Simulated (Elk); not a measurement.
# Cu in Elk: single point with PBE

Aim: the single point of Cu with PBE.

Program: Elk 11.2.3 (patched build). These are calculated values, not measurements. Logs are shortened: lines on timing, memory, paths and dates and some standing lists are left out, and cuts for length are marked.

## (1) The cell of the first run

The cell holds a slab with vacuum, 6 atoms: a = 2.556 Å, b = 2.556 Å, c = 25.436 Å, α = 90.00°, β = 90.00°, γ = 120.00°.

## (2) Single point, PBE (the (1 1 1) slab of Cu, cut from the database cell, not relaxed)

elk.in

```
tasks
  0
  33
  43
  53

xctype
  20

rgkmax
  8.0

gmaxvr
  14.0

lmaxapw
  9

lmaxo
  8

nrmtscf
  1.5

nempty
  8

epspot
  1e-06

epsengy
  1e-05

maxscl
  120

stype
  3

swidth
  0.001837466

tforce
  .true.

plot3d
  0 0 0
  1 0 0
  0 1 0
  0 0 1
  13 13 128

tshift
  .false.

sppath
  './'

avec
  4.83050093867 0.00000000000 0.00000000000
  -2.41525046933 4.18333652589 0.00000000000
  0.00000000000 0.00000000000 48.06632937235

atoms
  1
  'Cu.in'
  6
  0.6666666667 0.3333333333 0.2948622481   0.000 0.000 0.000
  0.3333333333 0.6666666667 0.3769173488   0.000 0.000 0.000
  0.0000000000 0.0000000000 0.4589724496   0.000 0.000 0.000
  0.6666666667 0.3333333333 0.5410275504   0.000 0.000 0.000
  0.3333333333 0.6666666667 0.6230826512   0.000 0.000 0.000
  0.0000000000 0.0000000000 0.7051377519   0.000 0.000 0.000

ngridk
  8 8 1
```

Cu.in

```
 'Cu'                                       : spsymb
 'copper'                                   : spname
  -29.0000                                  : spzn
   115837.2717                              : spmass
  0.371391E-06    2.2600    42.9740    500    : rminsp, rmt, rmaxsp, nrmt
  10                                        : nstsp
   1   0   1   2.00000  T                   : nsp, lsp, ksp, occsp, spcore
   2   0   1   2.00000  T
   2   1   1   2.00000  T
   2   1   2   4.00000  T
   3   0   1   2.00000  T
   3   1   1   2.00000  F
   3   1   2   4.00000  F
   3   2   2   4.00000  F
   3   2   3   6.00000  F
   4   0   1   1.00000  F
   1                                        : apword
    0.1500   0  F                           : apwe0, apwdm, apwve
   0                                        : nlx
   5                                        : nlorb
   0   2                                    : lorbl, lorbord
    0.1500   0  F                           : lorbe0, lorbdm, lorbve
    0.1500   1  F
   1   2                                    : lorbl, lorbord
    0.1500   0  F                           : lorbe0, lorbdm, lorbve
    0.1500   1  F
   2   2                                    : lorbl, lorbord
    0.1500   0  F                           : lorbe0, lorbdm, lorbve
    0.1500   1  F
   1   2                                    : lorbl, lorbord
    0.1500   0  F                           : lorbe0, lorbdm, lorbve
   -2.6152   0  T
   2   2                                    : lorbl, lorbord
    0.1500   0  F                           : lorbe0, lorbdm, lorbve
   -0.1918   0  T
```

Potentials or basis: APW+lo.

Launch:

```sh
$ OMP_NUM_THREADS=8 elk
```

INFO.OUT:

```text
┌─────────────────────────┐
│ Elk code version 11.2.3 │
└─────────────────────────┘

All units are atomic (Hartree, Bohr, etc.)

┌─────────────────────────────────────────────────┐
│ Ground-state run starting from atomic densities │
└─────────────────────────────────────────────────┘

Lattice vectors :
   4.830500939       0.000000000       0.000000000
  -2.415250469       4.183336526       0.000000000
   0.000000000       0.000000000       48.06632937

Reciprocal lattice vectors :
   1.300731619      0.7509777504      -0.000000000
   0.000000000       1.501955501       0.000000000
   0.000000000      -0.000000000      0.1307190582

Unit cell volume      :    971.3056869
Brillouin zone volume :   0.2553781130

Muffin-tin inner radius fraction :   0.1000000000E-01

Nuclei treated as point charges

Species : 1 (Cu)
 parameters loaded from : Cu.in
 name : copper
 nuclear charge    :   -29.00000000
 electronic charge :    29.00000000
 atomic mass :    115837.2717
 muffin-tin radius :    2.260000000
 number of radial points in muffin-tin :    749
 inner part over the whole radius :   0.9985259878E-02
 number on inner part of muffin-tin    :    534
 approximate nuclear radius :   0.7406004541E-04
 number of mesh points to nuclear radius :    267
 atomic positions (lattice), magnetic fields (Cartesian) :
  1 :  -0.33333333  0.33333333  0.29486225    0.00000000  0.00000000  0.00000000
  2 :   0.33333333 -0.33333333  0.37691735    0.00000000  0.00000000  0.00000000
  3 :   0.00000000  0.00000000  0.45897245    0.00000000  0.00000000  0.00000000
  4 :  -0.33333333  0.33333333 -0.45897245    0.00000000  0.00000000  0.00000000
  5 :   0.33333333 -0.33333333 -0.37691735    0.00000000  0.00000000  0.00000000
  6 :   0.00000000  0.00000000 -0.29486225    0.00000000  0.00000000  0.00000000

Total number of atoms per unit cell :    6
Total muffin-tin volume :    290.1116554
 ratio of muffin-tin to unit cell volume :   0.2986821340

Spin treatment :
 spin-unpolarised

Number of Bravais lattice symmetries :   24
Number of crystal symmetries         :   12
Crystal has no inversion symmetry
Complex Hermitian eigensolver will be used

k-point grid :      8     8     1
k-point offset :    0.000000000       0.000000000       0.000000000
k-point set is reduced with full crystal symmetry group
Total number of k-points :       10

Muffin-tin radius times maximum |G+k| :    8.000000000
 using average radius
Maximum |G+k| for APW functions       :    3.539823009
Maximum (1/2)|G+k|²                   :    6.265173467
Maximum |G| for potential and density :    14.00000000
[... 136 lines left out ...]

RMS change in Kohn-Sham potential (target) :   0.4022854609     (  0.1000000000E-05)
Absolute change in total energy (target)   :   0.1724063832     (  0.1000000000E-04)

[... 25 loops left out; their totals and residuals stand in TOTENERGY.OUT and RMSDVS.OUT ...]

┌──────────────────┐
│ Loop number : 28 │
└──────────────────┘

Energies :
 Fermi                       :     0.38686133710297E-01
 sum of occupied eigenvalues :     -5721.3409940094
 electron kinetic            :      10099.991272225
 core electron kinetic       :      8992.3013209046
 Coulomb                     :     -19624.362560086
 Coulomb potential           :     -15293.993059256
 nuclear-nuclear             :      8288.0519592994
 electron-nuclear            :     -40560.391172892
 Madelung                    :     -11977.366030458
 xc potential                :     -527.33920697775
 exchange                    :     -397.40227438967
 correlation                 :     -8.3732343556299
 electron entropic           :    -0.11434337841533E-02
 total energy                :     -9930.1479400401
[... 11 lines left out ...]
 valence                     :    102.0000000
 interstitial                :    6.323475124
 muffin-tins (core leakage)
  species : 1 (Cu)
   atom 1                    :    27.89250199     (  0.3420445238E-03)
   atom 2                    :    27.97117000     (  0.3436928634E-03)
   atom 3                    :    27.97459045     (  0.3432058274E-03)
   atom 4                    :    27.97459045     (  0.3432058274E-03)
   atom 5                    :    27.97117000     (  0.3436928634E-03)
   atom 6                    :    27.89250199     (  0.3420445238E-03)
 total in muffin-tins        :    167.6765249
 total calculated charge     :    173.9968683
 total charge                :    174.0000000
 error                       :   0.3131681360E-02

RMS change in Kohn-Sham potential (target) :   0.1100788950E-06 (  0.1000000000E-05)
Absolute change in total energy (target)   :   0.9384852092E-05 (  0.1000000000E-04)

Convergence targets achieved

┌──────────────────┐
│ Loop number : 29 │
└──────────────────┘

Energies :
 Fermi                       :     0.38686158530710E-01
 sum of occupied eigenvalues :     -5721.3409905052
 electron kinetic            :      10099.991282448
 core electron kinetic       :      8992.3013242064
 Coulomb                     :     -19624.362560987
 Coulomb potential           :     -15293.993091941
 nuclear-nuclear             :      8288.0519592994
 electron-nuclear            :     -40560.391142029
 Madelung                    :     -11977.366015017
 xc potential                :     -527.33918101215
 exchange                    :     -397.40227444825
 correlation                 :     -8.3732343518096
 electron entropic           :    -0.11434345949755E-02
 total energy                :     -9930.1479307736
[... 11 lines left out ...]
 valence                     :    102.0000000
 interstitial                :    6.323475076
 muffin-tins (core leakage)
  species : 1 (Cu)
   atom 1                    :    27.89250201     (  0.3420445307E-03)
   atom 2                    :    27.97117016     (  0.3436928595E-03)
   atom 3                    :    27.97459029     (  0.3432058267E-03)
   atom 4                    :    27.97459029     (  0.3432058267E-03)
   atom 5                    :    27.97117016     (  0.3436928595E-03)
   atom 6                    :    27.89250201     (  0.3420445307E-03)
 total in muffin-tins        :    167.6765249
 total calculated charge     :    173.9968683
 total charge                :    174.0000000
 error                       :   0.3131681368E-02

┌──────────────────────────────┐
│ Self-consistent loop stopped │
└──────────────────────────────┘

Warning : core states of species 1 leak from the muffin-tin :   0.3436928595E-03

Wrote STATE.OUT

Warning : forces can be off the total's slope at a low rgkmax or by a GGA

Forces :
 species :    1 (Cu)
  atom :    1
   Hellmann-Feynman          :    -0.00000000   -0.00000000    0.21116218
   IBS                       :     0.00000000    0.00000000   -0.21359057
   total force               :     0.00000000   -0.00000000   -0.00242839
   total magnitude           :     0.00242839
  atom :    2
   Hellmann-Feynman          :     0.00000000    0.00000000    0.12652629
   IBS                       :    -0.00000000   -0.00000000   -0.12485388
   total force               :    -0.00000000   -0.00000000    0.00167241
   total magnitude           :     0.00167241
  atom :    3
   Hellmann-Feynman          :     0.00000000   -0.00000000   -0.02173629
   IBS                       :    -0.00000000    0.00000000    0.02046296
   total force               :    -0.00000000   -0.00000000   -0.00127334
   total magnitude           :     0.00127334
  atom :    4
   Hellmann-Feynman          :    -0.00000000    0.00000000    0.02173629
   IBS                       :     0.00000000   -0.00000000   -0.02046296
   total force               :     0.00000000   -0.00000000    0.00127334
   total magnitude           :     0.00127334
  atom :    5
   Hellmann-Feynman          :     0.00000000   -0.00000000   -0.12652629
   IBS                       :    -0.00000000    0.00000000    0.12485388
   total force               :     0.00000000   -0.00000000   -0.00167241
   total magnitude           :     0.00167241
  atom :    6
   Hellmann-Feynman          :     0.00000000    0.00000000   -0.21116218
   IBS                       :    -0.00000000   -0.00000000    0.21359057
   total force               :    -0.00000000    0.00000000    0.00242839
   total magnitude           :     0.00242839
```

stdout:

```text
┌─────────────────────────────────┐
│ Elk code version 11.2.3 started │
└─────────────────────────────────┘

Info(readinput): the functional depends on the density's gradient
 twice the muffin-tin radial points are taken where nrmtscf is not given

┌──────────────────┐
│ Current task : 0 │
└──────────────────┘

┌───────────────────┐
│ Current task : 33 │
└───────────────────┘

Info(rhoplot): 3D density plot written to RHO3D.OUT

┌───────────────────┐
│ Current task : 43 │
└───────────────────┘

Info(potplot):
 3D Coulomb potential plot written to VCL3D.OUT
 3D exchange-correlation potential plot written to VXC3D.OUT

┌───────────────────┐
│ Current task : 53 │
└───────────────────┘

Info(elfplot): 3D ELF plot written to ELF3D.OUT

┌──────────────────┐
│ Elk code stopped │
└──────────────────┘
```

EQATOMS.OUT:

```text
Species :    1 (Cu)
 atom    1 is equivalent to atom(s)
   1   6
 atom    2 is equivalent to atom(s)
   2   5
 atom    3 is equivalent to atom(s)
   3   4
 atom    4 is equivalent to atom(s)
   3   4
 atom    5 is equivalent to atom(s)
   2   5
 atom    6 is equivalent to atom(s)
   1   6
```

Wall time 81 s (8 threads of Arm Neoverse V2, shared host); peak memory 0.66 GiB.

What came out:

```
Free energy                          : -270213.0908 eV
Largest force                        : 0.125 eV/Å
Band gap on the k mesh               : none (metal or under the smearing width)
Work function                        : 4.97 eV
Density of states at the Fermi level : 3.81 states/eV per cell
```

Forces in eV/Å, atoms in the order of the input:
```
Cu   0.000  0.000 -0.125
Cu   0.000  0.000  0.086
Cu   0.000  0.000 -0.065
Cu   0.000  0.000  0.065
Cu   0.000  0.000 -0.086
Cu   0.000  0.000  0.125
```

Caveat: levels beside a vacuum are less certain in this program; with lmaxo under 10 this program's forces and energies of distorted or low-symmetry cells aren't converged; forces at this basis size can be off by some per cent; some core charge leaks from the spheres.
